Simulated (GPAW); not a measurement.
# Ga2AsP (R3m) in GPAW: reference runs

Reference runs on Ga2AsP: the cell as given.

All numbers are computed with GPAW 26.7.0; they aren't measurements. Logs are shortened: lines on timing, memory, paths and dates and some standing lists are left out, and cuts for length are marked. The log counts tension as positive stress, the text compression.

**1. The structure**

It takes space group R3m (No. 160, trigonal). Conventional cell: a = 3.930 Å, b = 3.930 Å, c = 19.252 Å, α = 90.00°, β = 90.00°, γ = 120.00°. As (site symmetry 3m) is surrounded by 4 Ga at 2.42 to 2.45 Å. Ga (site symmetry 3m) has 1 P at 2.36 Å and 3 As at 2.42 Å as nearest neighbours. Ga (site symmetry 3m) has 3 P at 2.39 Å and 1 As at 2.45 Å as nearest neighbours. P (site symmetry 3m) has 4 Ga at 2.36 to 2.39 Å as nearest neighbours.

The cell comes from a database or a generator and needn't be the stable form of this composition.

**2. Single point, PBEsol**

run.py reads:

```python
from ase import Atoms
from ase.dft.bandgap import bandgap
from ase.io import write
from ase.units import GPa
from gpaw import GPAW, PW, setup_paths

setup_paths.insert(0, '.')

atoms = Atoms(['As', 'Ga', 'Ga', 'P'],
              cell=[[1.965109438, 1.134556463, 6.4172648725],
                    [-1.965109438, 1.134556463, 6.4172648725],
                    [0.0, -2.269112926, 6.4172648725]],
              scaled_positions=[[0.87506653, 0.87506653, 0.87506653],
                                [0.49750896, 0.49750896, 0.49750896],
                                [0.0024443, 0.0024443, 0.0024443],
                                [0.37498022, 0.37498022, 0.37498022]],
              pbc=True)

calc = GPAW(mode=PW(600),
            xc='PBEsol',
            kpts={'size': (8, 8, 8), 'gamma': True},
            occupations={'name': 'fermi-dirac', 'width': 0.05},
            nbands=18,
            convergence={'density': 1e-05, 'energy': 1e-05},
            maxiter=150,
            txt='gpaw.txt')
atoms.calc = calc
energy = atoms.get_potential_energy()
forces = atoms.get_forces()
stress = atoms.get_stress()
calc.write('gs.gpw')
write('result.traj', atoms)
print(f'Energy: {energy:.6f} eV')
print('Forces (eV/A):')
print(forces.round(4))
print('Stress (GPa):', (stress / GPa).round(3))
print('Fermi level:', round(calc.get_fermi_level(), 4), 'eV')
print(f'Gap: {bandgap(calc)[0]:.4f} eV, direct: {bandgap(calc, direct=True)[0]:.4f} eV')
```

Potentials or basis: PAW data sets generated in the run's folder for this functional, pw.

Launch:

```console
$ gpaw-setup -f PBEsol As Ga P
$ OMP_NUM_THREADS=1 python run.py
```

gpaw.txt:

```text
__  _  _
 | _ |_)|_||  |
 |__||  | ||/\| - 26.7.0

Input parameters:
  mode=PW(ecut=600.0),
  convergence={'density': 1e-05, 'energy': 1e-05},
  kpts=MonkhorstPack(size=(8, 8, 8), gamma=True),
  maxiter=150,
  nbands=18,
  occupations=Occupations(name='fermi-dirac', width=0.05),
  xc=XC(name='PBEsol')

Diagonalizing LCAO Hamiltonian
Converting LCAO to pw mode

       As

       Ga

       P

       Ga

Atoms  # Å, Bohr magnetons
|   | symbol |         x |         y |         z |    initial magnetic moments |
|---|--------|-----------|-----------|-----------|-----------------------------|
| 0 |     As | -0.000000 |  0.000000 | 16.846601 | ( 0.0000,  0.0000,  0.0000) |
| 1 |     Ga | -0.000000 |  0.000000 |  9.577940 | ( 0.0000,  0.0000,  0.0000) |
| 2 |     Ga | -0.000000 |  0.000000 |  0.047057 | ( 0.0000,  0.0000,  0.0000) |
| 3 |      P |  0.000000 | -0.000000 |  7.219042 | ( 0.0000,  0.0000,  0.0000) |

Unit cell  # Å
| periodic |         x |         y |        z |  lengths |    angles |
|----------|-----------|-----------|----------|----------|-----------|
|      yes |  1.965109 |  1.134556 | 6.417265 | 6.806626 | 33.560926 |
|      yes | -1.965109 |  1.134556 | 6.417265 | 6.806626 | 33.560926 |
|      yes |  0.000000 | -2.269113 | 6.417265 | 6.806626 | 33.560926 |

Number of symmetries: 6
Symmetry operations  # r_c * U_cc + t_c -> r_c
|   | kind |            matrix            |
|---|------|------------------------------|
| 0 |  E   |  1, 0, 0,  0, 1, 0,  0, 0, 1 |
| 1 |  σ   |  1, 0, 0,  0, 0, 1,  0, 1, 0 |
| 2 |  σ   |  0, 1, 0,  1, 0, 0,  0, 0, 1 |
| 3 |  C3  |  0, 1, 0,  0, 0, 1,  1, 0, 0 |
| 4 |  C3  |  0, 0, 1,  1, 0, 0,  0, 1, 0 |
| 5 |  σ   |  0, 0, 1,  0, 1, 0,  1, 0, 0 |

BZ-sampling:
  Number of BZ points: 512
  Number of IBZ points: 65

  Monkhorst-Pack size: [8, 8, 8]
  Monkhorst-Pack shift: [0.0625, 0.0625, 0.0625]

K-points  # in reciprocal-cell coordinates
|     |                                coordinates |     weight |
|-----|--------------------------------------------|------------|
|   0 | (  0.00000000,   0.00000000,   0.00000000) | 0.00195312 |
|   1 | (  0.12500000,   0.00000000,  -0.12500000) | 0.01171875 |
|   2 | (  0.12500000,   0.00000000,   0.00000000) | 0.01171875 |
|   3 | (  0.12500000,   0.12500000,  -0.12500000) | 0.01171875 |
|   4 | (  0.12500000,   0.12500000,   0.00000000) | 0.01171875 |
|   5 | (  0.12500000,   0.12500000,   0.12500000) | 0.00390625 |
|   6 | (  0.25000000,  -0.12500000,  -0.12500000) | 0.01171875 |
|   7 | (  0.25000000,   0.00000000,  -0.25000000) | 0.01171875 |
|   8 | (  0.25000000,   0.00000000,  -0.12500000) | 0.02343750 |
|   9 | (  0.25000000,   0.00000000,   0.00000000) | 0.01171875 |
| ... |                                            |            |
|  64 | (  0.50000000,   0.50000000,   0.50000000) | 0.00195312 |

Plane wave coefficients: 2917
Cutoff: 600.0 eV

Spin-components: 1 (collinear spins)
Bands:           18
Projectors:      20
Spin-degeneracy: 2
Datatype:        complex128

Parallelization:
  kpt:    1
  domain: 1
  band:   1

Density:
  Valence electrons: 16.0
  Components: 1
  Grid points: [40 40 40]
  Charge: 0.0  # |e|

Potential:
  Grid points: [40 40 40]

species:
  As:
    name:    Arsenic
    Z:       33.0
    valence: 5
    core:    28
    charge:  0.0  # [|e|]
    compensation charges:
      type: gauss
      rc: 0.33  # [Å]
      lmax: 2
    cutoffs:
      filter: 1.87  # [Å]
      core: 2.96  # [Å]
    projectors
    | kind |    occ | energy [eV] | rcut [Å] |
    |------|--------|-------------|----------|
    |   4s |  2.000 |     -14.495 |    1.058 |
    |   4p |  3.000 |      -5.197 |    1.058 |
    |    s |        |      12.716 |    1.058 |
    |    p |        |      22.014 |    1.058 |
    |    d |        |       0.000 |    1.058 |

    Using partial waves for As as LCAO basis

  Ga:
    name:    Gallium
    Z:       31.0
    valence: 3
    core:    28
    charge:  0.0  # [|e|]
    compensation charges:
      type: gauss
      rc: 0.37  # [Å]
      lmax: 2
    cutoffs:
      filter: 2.06  # [Å]
      core: 4.17  # [Å]
    projectors
    | kind |    occ | energy [eV] | rcut [Å] |
    |------|--------|-------------|----------|
    |   4s |  2.000 |      -8.959 |    1.164 |
    |   4p |  1.000 |      -2.572 |    1.164 |
    |    s |        |      18.252 |    1.164 |
    |    p |        |      24.640 |    1.164 |
    |    d |        |       0.000 |    1.164 |

    Using partial waves for Ga as LCAO basis

  P:
    name:    Phosphorus
    Z:       15.0
    valence: 5
    core:    10
    charge:  0.0  # [|e|]
    compensation charges:
      type: gauss
      rc: 0.30  # [Å]
      lmax: 2
    cutoffs:
      filter: 1.69  # [Å]
      core: 1.81  # [Å]
    projectors
    | kind |    occ | energy [eV] | rcut [Å] |
    |------|--------|-------------|----------|
    |   3s |  2.000 |     -13.916 |    0.953 |
    |   3p |  3.000 |      -5.479 |    0.953 |
    |    s |        |      13.296 |    0.953 |
    |    p |        |      21.732 |    0.953 |
    |    d |        |       0.000 |    0.953 |

    Using partial waves for P as LCAO basis

Reference energy: -176435.205609  # eV

eigensolver:
  PPCG
  Converge bands: occupied
  niter=2

density mixing:
  MSR1-Mixer
  Pratt-step length: 0.05
  Maximum mixing coefficient: 0.75
  Old densities: 10
  SVD Regularization: 0.005
  Good broyden scale: 1.0
  Trust region scale: 1.0
  Backstep threshold: 4.0
  History deletion threshold: 6.0
  Fourier metric: weight=20.0, sigma=0.015

occupation numbers:
  Fermi-Dirac:
    width: 0.0500  # eV

poisson solver:
  ecut: 4800.0  # eV

xc functional:
  name: PBEsol with 2 nearest neighbor stencil

convergence criteria:
- Maximum integral of absolute [dens]ity change: 1e-05 electrons / valence electron
- Maximum [total energy] change in last 3 cyles: 1e-05 eV / valence electron
- Maximum integral of absolute [eigenst]ate change: 4e-08 eV^2 / valence electron
maximum number of iterations: 150

SCF iterations
|iter     | |      energy | eigst |  dens |
|---------|-|-------------|-------|-------|
|iter:   1| |  -19.134199 | -0.44 |       |
|iter:   2| |  -19.084862 | -2.45 | -0.88 |
|iter:   3| |  -18.848611 | -2.02 | -0.91 |
|iter:   4| |  -18.847784 | -3.46 | -1.54 |
|iter:   5| |  -18.847890 | -4.32 | -2.10 |
|iter:   6| |  -18.847808c| -5.25 | -2.69 |
|iter:   7| |  -18.847822c| -6.34 | -3.01 |
|iter:   8| |  -18.847822c| -7.60c| -3.91 |
|iter:   9| |  -18.847822c| -7.62c| -4.32 |
|iter:  10| |  -18.847822c| -8.30c| -4.87 |
|iter:  11| |  -18.847822c| -9.14c| -5.62c|

Converged in 11 steps
Energy contributions relative to reference atoms: (reference = -176435.205609)

Energy contributions:
  Kinetic:          48.614959
  Coulomb:         -43.136583
  Zero:              0.022232
  External:          0.000000
  Xc:              -24.348430
  Entropy:          -0.000001
  Spinorbit:         0.000000
  ----------------------------
  Free energy:     -18.847822
  Extrapolated:    -18.847822

dipole moment: (0.000000, 0.000000, -18.773747)  # |e|*Ang

Fermi level: 5.405
Eigenvalues  # (at kpt = [0.000, 0.000, 0.000])
| band index |      eig [eV] | occ [0-2] |
|------------|---------------|-----------|
|          0 |        -7.796 |     2.000 |
|          1 |        -5.986 |     2.000 |
|          2 |        -1.842 |     2.000 |
|          3 |         3.590 |     2.000 |
|          4 |         3.590 |     2.000 |
|          5 |         4.781 |     2.000 |
|          6 |         4.887 |     2.000 |
|          7 |         4.887 |     2.000 |
|          8 |         5.869 |     0.000 |
|          9 |         6.122 |     0.000 |
|         10 |         8.542 |     0.000 |
|         11 |         8.542 |     0.000 |
|         12 |         8.638 |     0.000 |
|         13 |         9.494 |     0.000 |
|         14 |         9.494 |     0.000 |
|         15 |        12.623 |     0.000 |
|        ... |               |           |
|         17 |        14.600 |     0.000 |

Gap: 0.982 eV
Transition (v -> c):
  (s=0, k=0, n=7, [0.00, 0.00, 0.00]) -> (s=0, k=0, n=8, [0.00, 0.00, 0.00])
No difference between direct/indirect transitions

Forces  # eV/Ang
|       x |        y |        z |
|---------|----------|----------|
| 0.00000 | -0.00000 |  0.04859 |  # As   0
| 0.00000 | -0.00000 |  0.04251 |  # Ga   1
| 0.00000 | -0.00000 | -0.03001 |  # Ga   2
| 0.00000 | -0.00000 | -0.06107 |  # P    3

Stress tensor  # eV/Ang^3
|         x |         y |         z |
|-----------|-----------|-----------|
| -0.006732 |  0.000000 |  0.000000 |
|  0.000000 | -0.006732 |  0.000000 |
|  0.000000 |  0.000000 | -0.007323 |

# Writing to gs.gpw (mode='')
```

Run time: 2.6 min. Hardware: 1 thread of Intel Xeon Platinum 8375C at 2.90GHz (Ice Lake), shared host; peak memory 0.31 GiB.

What came out:

```yaml
Free_energy: -18.8478 eV
Pressure: 1.1 GPa
Largest_force: 0.061 eV/Å
Band_gap_on_the_k_mesh: 0.98 eV, direct
```

Forces in eV/Å, atoms in the order of the input:
```
As   0.000  0.000  0.049
Ga   0.000  0.000  0.043
Ga   0.000  0.000 -0.030
P    0.000  0.000 -0.061
```

Stress tensor (GPa, compression positive):
```
1.08 0.00 0.00
0.00 1.08 0.00
0.00 0.00 1.17
```

Caveat: the program warned that so skewed a cell can give wrong results. A k mesh can miss the band edges.
